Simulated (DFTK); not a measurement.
# VO2 (C2/m) in DFTK: reference runs

Aim: a first look at VO2 with PBEsol, on the cell as given.

Everything below comes from runs of DFTK 0.8.2. Logs are shortened: lines on timing, memory, paths and dates and some standing lists are left out, and cuts for length are marked.

**1. Starting point**

It takes space group C2/m (No. 12, monoclinic). The conventional cell has a = 5.024 Å, b = 3.067 Å, c = 5.048 Å, α = 90.00°, β = 107.92°, γ = 90.00°. V (site symmetry 2/m) has 6 O at 1.89 to 2.02 Å as nearest neighbours. O (site symmetry m) has 3 V at 1.89 to 2.02 Å as nearest neighbours.

The cell comes from a database or a generator and needn't be the stable form of this composition.

**2. Single point, PBEsol, collinear spin, ferromagnetic start**

File run.jl:

```julia
using DFTK
using PseudoPotentialData
using Unitful, UnitfulAtomic
using LinearAlgebra, Printf
include("save.jl")
disable_threading()

# lattice vectors are the columns
lattice = austrip(1u"Å") * [      2.512075       2.512075      -1.552908;
                -1.533597       1.533597            0.0;
                      0.0            0.0       4.803229]
symbols   = [:V, :O, :O]
positions = [[0.0, 0.0, 0.0],
             [0.261671, 0.261671, 0.79892],
             [0.738329, 0.738329, 0.20108]]
pseudopotentials = PseudoFamily("dojo.nc.sr.pbesol.v0_4_1.standard.upf")
elements = Dict(s => ElementPsp(s, pseudopotentials) for s in unique(symbols))
atoms    = [elements[s] for s in symbols]
magnetic_moments = [2.0, 0.0, 0.0]

build_model(lattice, positions; symmetries=true) =
    model_DFT(lattice, atoms, positions;
              functionals=PBEsol(),
              magnetic_moments,
              spin_polarization=:collinear,
              temperature=austrip(0.05u"eV"),
              smearing=Smearing.FermiDirac(),
              symmetries)
Ecut  = 42.0  # hartree
kgrid = [10, 10, 6]
tol   = 1e-6
to_GPa = ustrip(uconvert(u"GPa", 1u"hartree/bohr^3"))

model = build_model(lattice, positions)
basis = PlaneWaveBasis(model; Ecut, kgrid)
display(basis)
scfres = self_consistent_field(basis;
                               tol,
                               ρ=guess_density(basis, magnetic_moments),
                               nbandsalg=AdaptiveBands(model; n_bands_converge=18))
display(scfres.energies)
@printf "Fermi level: %.6f eV\n" ustrip(auconvert(u"eV", something(scfres.εF, NaN)))
forces = compute_forces_cart(scfres)
println("Forces (eV/Å)")
for (s, f) in zip(symbols, forces)
    @printf "%-3s %12.6f %12.6f %12.6f\n" s ustrip.(auconvert.(u"eV/Å", f))...
end
stress = compute_stresses_cart(scfres)
println("Stress (GPa)")
display(round.(stress * to_GPa; digits=4))
@printf "Total moment: %.4f μB\n" sum(spin_density(scfres.ρ)) * scfres.basis.dvol
println("Levels at the first k-point (eV): ", round.(ustrip.(auconvert.(u"eV", scfres.eigenvalues[1][1:scfres.n_bands_converge])); digits=4))
save_scf!(scfres; forces, stress)
```

Potentials or basis: dojo.nc.sr.pbesol.v0_4_1.standard.upf (PBEsol).

Command:

```console
$ julia --threads=1 run.jl  # save.jl only writes the numbers to a file and isn't shown; printed stress counts tension as positive; times include loading and compiling
```

Standard output:

```text
PlaneWaveBasis discretization:

    Ecut                 : 42.0 Ha
    fft_size             : (36, 36, 60), 77760 total points
    kgrid                : MonkhorstPack([10, 10, 6])
    num.   red. kpoints  : 600
    num. irred. kpoints  : 172

    Discretized Model(gga_x_pbe_sol+gga_c_pbe_sol, 3D):
        lattice (in Bohr)    : [4.74713   , 4.74713   , -2.93457  ]
                               [-2.89808  , 2.89808   , 0         ]
                               [0         , 0         , 9.07679   ]
        unit cell volume     : 249.75 Bohr³

        atoms                : O₂V
        pseudopot. family    : PseudoFamily("dojo.nc.sr.pbesol.v0_4_1.standard.upf")

        num. electrons       : 25
        spin polarization    : collinear
        temperature          : 0.0018375 Ha
        smearing             : DFTK.Smearing.FermiDirac()

        terms                : Kinetic()
                               AtomicLocal()
                               AtomicNonlocal()
                               Ewald(nothing)
                               PspCorrection()
                               Hartree()
                               Xc(gga_x_pbe_sol, gga_c_pbe_sol)
                               Entropy()
n     Energy            log10(ΔE)   log10(Δρ)   Magnet   |Magn|   Diag   Δtime
---   ---------------   ---------   ---------   ------   ------   ----   ------
  1   -106.3308005451                   -0.39    1.000    1.082    4.9    66.0s
  2   -106.7514377628       -0.38       -0.82    1.000    1.367    2.9    48.1s
  3   -106.7707514015       -1.71       -1.11    1.000    1.274    3.0    52.2s
  4   -106.7726665329       -2.72       -1.44    1.000    1.211    2.1    42.9s
  5   -106.7736103410       -3.03       -1.78    1.000    1.211    1.4    35.1s
  6   -106.7736749264       -4.19       -2.19    1.000    1.208    1.8    37.6s
  7   -106.7736886221       -4.86       -2.52    1.000    1.210    1.3    34.9s
  8   -106.7736936274       -5.30       -2.74    1.000    1.210    2.0    39.4s
  9   -106.7736954457       -5.74       -3.11    1.000    1.210    1.3    34.6s
 10   -106.7736958885       -6.35       -3.54    1.000    1.210    2.0    42.0s
 11   -106.7736959423       -7.27       -3.82    1.000    1.210    1.4    38.0s
 12   -106.7736959533       -7.96       -4.15    1.000    1.210    1.7    39.5s
 13   -106.7736959557       -8.61       -4.65    1.000    1.210    1.7    38.0s
 14   -106.7736959560       -9.67       -5.14    1.000    1.210    2.3    42.5s
 15   -106.7736959560      -10.40       -5.53    1.000    1.210    1.7    37.8s
 16   -106.7736959560      -11.81       -6.08    1.000    1.210    1.9    38.3s
Energy breakdown (in Ha):
    Kinetic             51.7284820
    AtomicLocal         -116.3648520
    AtomicNonlocal      -4.3613636
    Ewald               -58.8207379
    PspCorrection       2.6382452
    Hartree             37.8602073
    Xc                  -19.4530187
    Entropy             -0.0006583

    total               -106.773695955998
Fermi level: 4.515581 eV
Forces (eV/Å)
V       0.000000    -0.000000     0.000000
O       0.233926     0.000000     0.822224
O      -0.233926    -0.000000    -0.822224
Stress (GPa)
3×3 StaticArraysCore.SMatrix{3, 3, Float64, 9} with indices SOneTo(3)×SOneTo(3):
 14.425    0.0     1.8996
  0.0     18.9926  0.0
  1.8996   0.0     6.9304
Total moment: 1.0000 μB
Levels at the first k-point (eV): [-61.358, -35.2851, -35.1597, -35.141, -14.9801, -13.0275, -1.636, -1.3358, -1.2845, 2.3137, 2.4155, 2.5073, 3.8383, 3.9079, 5.6222, 7.9811, 8.3851, 10.2759]
```

Run time: 20 min. Hardware: 1 thread of AMD EPYC 7R43 (Zen 3), shared host; peak memory 5.6 GiB.

What came out:

```
Free energy            : -2905.4603 eV
Pressure               : -13.4 GPa
Largest force          : 0.855 eV/Å
Band gap on the k mesh : none (metal or under the smearing width)
Net moment             : 1.00 μB per cell
Absolute moment        : 1.21 μB per cell
Site moments           : V +1.04; O -0.02 μB
```

Forces on the atoms (eV/Å):
```
V    0.000  0.000  0.000
O    0.234  0.000  0.822
O   -0.234  0.000 -0.822
```

Levels at points of the mesh, in eV from the Fermi level:
Spin up:
| k point | band 11 | band 12 | band 13 | band 14 | band 15 | band 16 |
| --- | --- | --- | --- | --- | --- | --- |
| (0.00, 0.00, 0.00) | -2.10 | -2.01 | -0.68 | -0.61 | 1.11 | 3.47 |
| (-0.50, 0.00, 0.00) | -3.19 | -2.74 | -0.17 | 0.13 | 0.49 | 2.81 |
| (-0.50, -0.50, 0.00) | -3.65 | -2.63 | -0.59 | 0.22 | 0.56 | 3.38 |
| (0.00, 0.00, -0.50) | -2.24 | -2.13 | -0.67 | -0.60 | 1.12 | 3.48 |
| (-0.50, 0.00, -0.50) | -3.26 | -2.51 | -0.27 | 0.05 | 0.47 | 2.89 |
| (-0.50, -0.50, -0.50) | -3.57 | -2.85 | -0.42 | 0.22 | 0.57 | 3.26 |
Spin down:
```csv
k point,band 8,band 9,band 10,band 11,band 12,band 13,band 14,band 15,band 16,band 17
"(0.00, 0.00, 0.00)",-5.67,-5.57,-2.28,-2.17,-2.08,0.43,0.66,2.33,3.90,4.38
"(-0.50, 0.00, 0.00)",-4.84,-4.80,-3.96,-3.22,-2.79,0.96,1.38,1.68,3.37,4.34
"(-0.50, -0.50, 0.00)",-4.66,-4.63,-3.68,-3.54,-2.68,0.86,1.25,1.52,3.93,4.01
"(0.00, 0.00, -0.50)",-5.55,-5.23,-3.13,-2.32,-2.20,0.44,0.68,2.28,3.92,4.43
"(-0.50, 0.00, -0.50)",-5.03,-4.79,-3.47,-3.29,-2.57,0.77,1.37,1.70,3.43,4.38
"(-0.50, -0.50, -0.50)",-4.70,-4.46,-3.96,-3.60,-2.90,1.03,1.24,1.53,3.89,3.89
```

Caveat: semilocal functionals often make such compounds metallic where correlation or magnetic order opens a gap, which also shifts bond lengths.
